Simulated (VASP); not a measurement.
A run of VASP 6.6.1 is set up as follows.

The input POSCAR:

```
Te2Pt
1.0
    4.0179994500      0.0000000000      0.0000000000
   -4.0179994600      6.9593792000      0.0000000000
    0.0000000000      0.0000000000      5.2119993300
Pt Te
2 4
Direct
    0.0000000000      0.0000000000      0.0000000000
    0.0000000000      0.5000000000      0.0000000000
    0.3333333333      0.3333333334      0.2500000000
    0.6666666667      0.1666666666      0.7500000000
    0.3333333333      0.8333333333      0.2500000000
    0.6666666667      0.6666666666      0.7500000000
```

INCAR.step1

```
SYSTEM = Te2Pt
  PREC = Accurate
  ENCUT = 450
  EDIFF = 1E-5
  ISMEAR = 0
  SIGMA = 0.05
  LREAL = .FALSE.
  LASPH = .TRUE.
  NELM = 80
  ALGO = Normal
  ISIF = 2
  LWAVE = .TRUE.
  LCHARG = .FALSE.
  ISPIN = 2
  MAGMOM = 0.5 0.5 0 0 0 0
  LORBIT = 11
  LMAXMIX = 4
  NBANDS = 35
  GGA = PE
```

Contents of INCAR.step2:

```
SYSTEM = Te2Pt
  PREC = Accurate
  ENCUT = 450
  EDIFF = 1E-6
  ISMEAR = 0
  SIGMA = 0.05
  LREAL = .FALSE.
  LASPH = .TRUE.
  NELM = 80
  ALGO = Normal
  ISIF = 2
  LWAVE = .FALSE.
  LCHARG = .FALSE.
  ISPIN = 2
  MAGMOM = 0.5 0.5 0 0 0 0
  LORBIT = 11
  LMAXMIX = 4
  GGA = PE
  LHFCALC = .TRUE.
  HFSCREEN = 0.2
  PRECFOCK = Fast
  NBANDS = 35
  ISTART = 1
```

The input KPOINTS:

```
Automatic mesh
0
G
  4 2 3
  0 0 0
```

Potentials or basis: VASP PAW PBE potentials, release 64 (Pt, Te).

Run with:

```console
$ cat potpaw_PBE.64/Pt/POTCAR potpaw_PBE.64/Te/POTCAR > POTCAR
$ cp INCAR.step1 INCAR
$ mpirun -np 1 vasp_std > vasp.out
$ cp INCAR.step2 INCAR
$ mpirun -np 1 vasp_std > vasp.out
```

What does it give for the pressure?

3.5 GPa.

What does it give for the largest force?

0.349 eV/Å.

What does it give for the net moment?

-0.08 μB per cell.

Stress tensor (GPa, compression positive):
```
3.80 0.00 0.00
0.00 3.80 0.00
0.00 0.00 2.81
```

Caveat: the k mesh is coarse (spacing up to 0.45 Å⁻¹), so the values aren't converged, least of all with exact exchange; the PAW data sets were made with another functional, which shifts forces and pressure a little. The run has no spin-orbit coupling, so splittings on Pt, Te are missing.

The HSE06 single point behind this (6 atoms in its input) needed 44 min of wall time on one MPI rank of Intel Xeon 6975P-C (Granite Rapids). The host was shared with other jobs.
